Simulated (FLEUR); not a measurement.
# CuI (Marshite) (F-43m) in FLEUR: a series of runs, part 2 of 2

FLEUR MaX-R8.1 (later development tree). The steps go on from the part before.

**3. Equation of state, LDA, 26.19 Å³/atom (volume scaled by 0.94)**

Changes to inp.xml since step 2:

```diff
@@ -6,3 +6,3 @@
    <calculationSetup>
-      <cutoffs Kmax="4.39" Gmax="13.6" GmaxXC="13.6" numbands="0"/>
+      <cutoffs Kmax="4.54" Gmax="14.1" GmaxXC="14.1" numbands="0"/>
       <scfLoop itmax="60" minDistance="0.00001" maxIterBroyd="15" imix="Anderson" alpha="0.05" precondParam="0.0" spinf="2.0" sdNocoIR="T"/>
@@ -24,3 +24,3 @@
       <xi:include xmlns:xi="http://www.w3.org/2001/XInclude" href="sym.xml"> </xi:include>
-      <bulkLattice scale="1.0">
+      <bulkLattice scale="0.9795861087">
          <bravaisMatrix>
@@ -34,3 +34,3 @@
       <species name="Iodine (I)" element="I" atomicNumber="53">
-         <mtSphere radius="2.36" gridPoints="781" logIncrement="0.017"/>
+         <mtSphere radius="2.29" gridPoints="781" logIncrement="0.017"/>
          <atomicCutoffs lmax="9" lnonsphr="7"/>
@@ -51,3 +51,3 @@
       <species name="Copper (Cu)" element="Cu" atomicNumber="29">
-         <mtSphere radius="2.23" gridPoints="737" logIncrement="0.017"/>
+         <mtSphere radius="2.16" gridPoints="737" logIncrement="0.017"/>
          <atomicCutoffs lmax="9" lnonsphr="7"/>
```

Potentials or basis: all-electron, FLAPW.

Started as:

```bash
inpgen -f crystal.txt -profile fastHighL
# inp.xml edited to the form shown
fleur_MPI
```

The log of the run:

```text
Welcome to FLEUR        (www.flapw.de)
      MaX-Release 8.1          (www.max-centre.eu)

 ========== k-point set info ==========
 Selected k-point list: default-1
 k-point list type: mesh
 8 x 8 x 8
 Number of k points: 29

 ------------Calculation Setup---------------------------
 Number of MPI-tasks      :            1
 Number of PE/node        :            1
 Number of OMP-threads    :            1
 Most efficient MPI parallelization for:
           1          29
 Additional eigenvalue parallelization possible
 Number of basis functions:          652
 Approximate size of matrices (H+S) per k-point:         0.013 GB
 --------------------------------------------------------
 Iteration:     1   Distance:      11.55337277 me/bohr^3
 Iteration:     2   Distance:       8.56701612 me/bohr^3
 Iteration:     3   Distance:       4.55089127 me/bohr^3
 Iteration:     4   Distance:       5.60649041 me/bohr^3
 Iteration:     5   Distance:       0.92603406 me/bohr^3
 Iteration:     6   Distance:       0.26255684 me/bohr^3
 Iteration:     7   Distance:       0.37772300 me/bohr^3
 Iteration:     8   Distance:       0.05815519 me/bohr^3
 Iteration:     9   Distance:       0.05088709 me/bohr^3
 Iteration:    10   Distance:       0.00871809 me/bohr^3
 Iteration:    11   Distance:       0.00442991 me/bohr^3
 Iteration:    12   Distance:       0.00196639 me/bohr^3
 Iteration:    13   Distance:       0.00015945 me/bohr^3
 Iteration:    14   Distance:       0.00002108 me/bohr^3
 Iteration:    15   Distance:       0.00000768 me/bohr^3

 ********************************************************************
 Run finished successfully
 Stop message:
   all done
 ********************************************************************
```

out.xml (last iteration):

```text
<iteration numberForCurrentRun="   15" overallNumber="   15">
         <energyParameters units="Htr">
            <atomicEP atomType="1" spin="1" branch="5s" branchLowest="-6.25" branchHighest="0.52" value="-0.3551069833"/>
            <atomicEP atomType="1" spin="1" branch="5p" branchLowest="-4.30" branchHighest="1.31" value="-0.0586813524"/>
            <atomicEP atomType="1" spin="1" branch="5d" branchLowest="-1.45" branchHighest="2.68" value="0.1679628662"/>
            <atomicEP atomType="1" spin="1" branch="4f" branchLowest="-9.99" branchHighest="1.52" value="0.3246069391"/>
            <loAtomicEP atomType="1" spin="1" branch="4p" branchLowest="-31.16" branchHighest="-4.30" value="-4.3183550464"/>
            <loAtomicEP atomType="1" spin="1" branch="4p" branchLowest="-31.16" branchHighest="-4.30" value="-4.3183550464"/>
            <loAtomicEP atomType="1" spin="1" branch="4d" branchLowest="-21.89" branchHighest="-1.45" value="-1.4751414327"/>
            <loAtomicEP atomType="1" spin="1" branch="4d" branchLowest="-21.89" branchHighest="-1.45" value="-1.4751414327"/>
            <loAtomicEP atomType="1" spin="1" branch="5s" branchLowest="-6.25" branchHighest="0.52" value="-0.3551069833"/>
            <loAtomicEP atomType="1" spin="1" branch="4f" branchLowest="-9.99" branchHighest="1.52" value="0.3246088018"/>
            <atomicEP atomType="2" spin="1" branch="4s" branchLowest="-3.87" branchHighest="1.75" value="0.0521692589"/>
            <atomicEP atomType="2" spin="1" branch="4p" branchLowest="-2.31" branchHighest="2.40" value="0.2020587859"/>
            <atomicEP atomType="2" spin="1" branch="3d" branchLowest="-9.99" branchHighest="0.24" value="0.1211152777"/>
            <atomicEP atomType="2" spin="1" branch="4f" branchLowest="-9.99" branchHighest="3.89" value="0.5281828448"/>
            <loAtomicEP atomType="2" spin="1" branch="3s" branchLowest="-38.64" branchHighest="-3.87" value="-3.8741666584"/>
            <loAtomicEP atomType="2" spin="1" branch="3p" branchLowest="-33.35" branchHighest="-2.31" value="-2.3264636597"/>
            <loAtomicEP atomType="2" spin="1" branch="3p" branchLowest="-33.35" branchHighest="-2.31" value="-2.3264636597"/>
            <loAtomicEP atomType="2" spin="1" branch="3d" branchLowest="-9.99" branchHighest="0.24" value="0.1179620424"/>
            <loAtomicEP atomType="2" spin="1" branch="4f" branchLowest="-9.99" branchHighest="3.89" value="0.5281853383"/>
         </energyParameters>
         <eigenvalues>
            <eigenvaluesAt spin="1" ikpt="1" k_x="0.00000000" k_y="0.00000000" k_z="0.00000000">
                      -4.3047214669       -4.3047214669       -4.3047214669       -3.8741592708       -2.3253625404
                      -2.3253625404       -2.3253625404       -1.4785349393       -1.4785349393       -1.4785349393
                      -1.4782592595       -1.4782592595       -0.3259275357        0.0584493572        0.0584493572
                       0.0584493572        0.1230788408        0.1230788408        0.2031526653        0.2031526653
                       0.2031526653        0.2437571031        0.3798853577        0.3798853577        0.3798853577
                       0.4977313283        0.5684016757        0.5684016757        0.5974598755        0.5974598755
                       0.5974598755        0.7102216410        0.9433772132
            </eigenvaluesAt>
            <eigenvaluesAt spin="1" ikpt="2" k_x="0.00000000" k_y="0.00000000" k_z="0.12500000">
                      -4.3047216486       -4.3047214763       -4.3047214763       -3.8741592775       -2.3253634418
                      -2.3253626439       -2.3253626439       -1.4785383013       -1.4785340619       -1.4785340619
                      -1.4782588332       -1.4782588332       -0.3228693343        0.0474908410        0.0587988144
                       0.0587988144        0.1228121766        0.1228121766        0.1760991518        0.1981182220
                       0.1981182220        0.2712053008        0.3766990079        0.3886422149        0.3886422149
                       0.5268698896        0.5369901475        0.5369901475        0.5828584741        0.6498128218
                       0.6498128218        0.7540272057        0.9089211883
[... 4 lines left out ...]
                      -1.4782598040       -1.4782598040       -0.3149821612        0.0208447370        0.0595107402
                       0.0595107402        0.1226596418        0.1226596418        0.1477531220        0.1871707283
                       0.1871707283        0.2856132162        0.4018364419        0.4018364419        0.4059254661
                       0.5241671739        0.5287558584        0.5287558584        0.6383390916        0.7273529566
[... 35 lines left out ...]
         <coreStates atomType="     2" atomicNumber=" 29" spin="1" kinEnergy="   1459.7853723099" eigValSum="   -925.8641295330" lostElectrons=" 0.000000">
            <state n="1" l="0" j="0.5" energy="-324.2215754055" weight="1.0000000000"/>
            <state n="2" l="0" j="0.5" energy="-38.6428784832" weight="1.0000000000"/>
            <state n="2" l="1" j="0.5" energy="-33.8568509792" weight="1.0000000000"/>
            <state n="2" l="1" j="1.5" energy="-33.1053799493" weight="2.0000000000"/>
         </coreStates>
         <allElectronCharges>
            <spinDependentCharge spin="1" total="82.0000000" interstitial="4.3204346" mtSpheres="77.6795654"/>
            <totalCharge value="81.9999999976"/>
         </allElectronCharges>
         <moessbauerParams unitsHFF="kG" unitsIS="e/bohr^3" unitsEFG="Htr/bohr^2">
            <coreIsomerShift atomType="1" isTotal="253056.48673">
               <shell n="1" l="0" isomerShift="219465.26566"/>
               <shell n="2" l="0" isomerShift="26332.70546"/>
               <shell n="2" l="1" isomerShift="725.14244"/>
               <shell n="3" l="0" isomerShift="5242.11974"/>
               <shell n="3" l="1" isomerShift="156.99375"/>
               <shell n="4" l="0" isomerShift="1134.25964"/>
               <shell n="3" l="2" isomerShift="0.00003"/>
            </coreIsomerShift>
            <coreIsomerShift atomType="2" isTotal="21894.64635">
               <shell n="1" l="0" isomerShift="19939.55213"/>
               <shell n="2" l="0" isomerShift="1941.42691"/>
               <shell n="2" l="1" isomerShift="13.66731"/>
            </coreIsomerShift>
            <isomerShift atomType="1" nucleusRadius="0.0001187" averageDensity="253203.07208"/>
            <isomerShift atomType="2" nucleusRadius="0.0000943" averageDensity="22188.42641"/>
            <electricFieldGradient atomType="1" VXX="0.00000" VYY="0.00000" VZZ="0.00000" asymParam="0.00000">
            </electricFieldGradient>
            <electricFieldGradient atomType="2" VXX="0.00000" VYY="0.00000" VZZ="0.00000" asymParam="0.00000">
            </electricFieldGradient>
         </moessbauerParams>
         <totalEnergy                                    value="    -8765.7410789024" units="Htr">
            <sumOfEigenvalues                            value="    -5279.7116606712">
               <coreElectrons value="-5218.3996938232"/>
               <valenceElectrons value="-61.3119668481"/>
            </sumOfEigenvalues>
            <densityCoulombPotentialIntegral value="-14176.4213412655"/>
            <densityEffectivePotentialIntegral value="-14495.8204681568"/>
            <chargeDenXCDenIntegral value="-240.9299525028"/>
            <FockExchangeEnergyValence value="0.0000000000"/>
            <FockExchangeEnergyCore value="0.0000000000"/>
            <atomTypeDependentContributions atomType="1">
               <electronNucleiInteractionDifferentMTs value="8618.6931052401"/>
               <MadelungTerm value="-36.6743143404"/>
            </atomTypeDependentContributions>
            <atomTypeDependentContributions atomType="2">
               <electronNucleiInteractionDifferentMTs value="1986.3460894303"/>
               <MadelungTerm value="-10.9957542415"/>
            </atomTypeDependentContributions>
            <tkbTimesEntropy value="0.0000000000"/>
            <freeEnergy value="-8765.7410789024"/>
            <extrapolationTo0K value="-8765.7410789024"/>
         </totalEnergy>
         <densityConvergence units="me/bohr^3">
            <chargeDensity spin="1" distance="0.0000076759"/>
         </densityConvergence>
      </iteration>
```

Run time: 2 min. Hardware: 1 thread of Arm Neoverse V1, shared host; peak memory 0.08 GiB.

What came out:

| Quantity | Value |
| --- | --- |
| Free energy | -238527.9662 eV |
| Band gap on the k mesh | 1.10 eV, direct |
| Valence electrons inside the program's atomic spheres | I 19.94; Cu 17.74 (radii I 2.29, Cu 2.16 bohr) |

Caveat: spin-orbit coupling is left out, which moves the levels of the heavy elements.

**4. Equation of state, LDA, 26.75 Å³/atom (volume scaled by 0.96)**

Changes to inp.xml since step 3:

```diff
@@ -24,3 +24,3 @@
       <xi:include xmlns:xi="http://www.w3.org/2001/XInclude" href="sym.xml"> </xi:include>
-      <bulkLattice scale="0.9795861087">
+      <bulkLattice scale="0.9864848297">
          <bravaisMatrix>
```

Started as:

```bash
inpgen -f crystal.txt -profile fastHighL
# inp.xml edited to the form shown
fleur_MPI
```

Wall time 2.1 min (1 thread of Arm Neoverse V1, shared host); peak memory 0.08 GiB.

Results (log left out):

* Free energy: -238527.9489 eV
* Band gap on the k mesh: 1.05 eV, direct
* Valence electrons inside the program's atomic spheres: I 19.93; Cu 17.72 (radii I 2.29, Cu 2.16 bohr)

Caveat: spin-orbit coupling is left out, which moves the levels of the heavy elements.

**5. Equation of state, LDA, 27.86 Å³/atom**

Changes to inp.xml since step 4:

```diff
@@ -24,3 +24,3 @@
       <xi:include xmlns:xi="http://www.w3.org/2001/XInclude" href="sym.xml"> </xi:include>
-      <bulkLattice scale="0.9864848297">
+      <bulkLattice scale="1.0000000000">
          <bravaisMatrix>
```

Started as:

```bash
inpgen -f crystal.txt -profile fastHighL
# inp.xml edited to the form shown
fleur_MPI
```

Wall time 2.3 min (1 thread of Arm Neoverse V1, shared host); peak memory 0.08 GiB.

The run converged. Its results:

| Item | Value |
| --- | --- |
| Free energy | -238527.8968 eV |
| Band gap on the k mesh | 0.94 eV, direct |
| Valence electrons inside the program's atomic spheres | I 19.92; Cu 17.70 (radii I 2.29, Cu 2.16 bohr) |

Caveat: spin-orbit coupling is left out, which moves the levels of the heavy elements.

**6. Equation of state, LDA, 28.97 Å³/atom (volume scaled by 1.04)**

Changes to inp.xml since step 5:

```diff
@@ -24,3 +24,3 @@
       <xi:include xmlns:xi="http://www.w3.org/2001/XInclude" href="sym.xml"> </xi:include>
-      <bulkLattice scale="1.0000000000">
+      <bulkLattice scale="1.0131594038">
          <bravaisMatrix>
```

Potentials or basis: all-electron, FLAPW.

Started as:

```bash
inpgen -f crystal.txt -profile fastHighL
# inp.xml edited to the form shown
fleur_MPI
```

Run time: 2.5 min. Hardware: 1 thread of Arm Neoverse V1, shared host; peak memory 0.08 GiB.

The run converged. Its results:

```yaml
Free_energy: -238527.8269 eV
Band_gap_on_the_k_mesh: 0.84 eV, direct
Valence_electrons_inside_the_program's_atomic_spheres: I 19.90; Cu 17.67 (radii I 2.29, Cu 2.16 bohr)
```

Caveat: spin-orbit coupling is left out, which moves the levels of the heavy elements.

**7. Equation of state, LDA, 29.53 Å³/atom (volume scaled by 1.06)**

Changes to inp.xml since step 6:

```diff
@@ -24,3 +24,3 @@
       <xi:include xmlns:xi="http://www.w3.org/2001/XInclude" href="sym.xml"> </xi:include>
-      <bulkLattice scale="1.0131594038">
+      <bulkLattice scale="1.0196128224">
          <bravaisMatrix>
```

Started as:

```bash
inpgen -f crystal.txt -profile fastHighL
# inp.xml edited to the form shown
fleur_MPI
```

It took 2.6 min on 1 thread of Arm Neoverse V1, shared host; peak memory 0.08 GiB.

The run converged. Its results:

```yaml
Free_energy: -238527.7865 eV
Band_gap_on_the_k_mesh: 0.80 eV, direct
Valence_electrons_inside_the_program's_atomic_spheres: I 19.90; Cu 17.66 (radii I 2.29, Cu 2.16 bohr)
```

Caveat: spin-orbit coupling is left out, which moves the levels of the heavy elements.

**8. Equation of state, LDA**

Potentials or basis: all-electron, FLAPW.

No new run: the results of the series are fitted here.

Results:

```
Equilibrium volume : 25.17 Å³/atom (rough: see the caveat)
Bulk modulus       : 57 GPa (rough)
```

Energy against volume, from the lowest point:
| volume (Å³/atom) | energy (meV/atom) |
| --- | --- |
| 26.188 | 0.00 |
| 26.745 | 8.69 |
| 27.859 | 34.73 |
| 28.974 | 69.67 |
| 29.531 | 89.88 |

Caveat: the minimum lies near or beyond the end of the volumes run; the run has no spin polarisation. The run has no spin-orbit coupling, so splittings on I are missing.
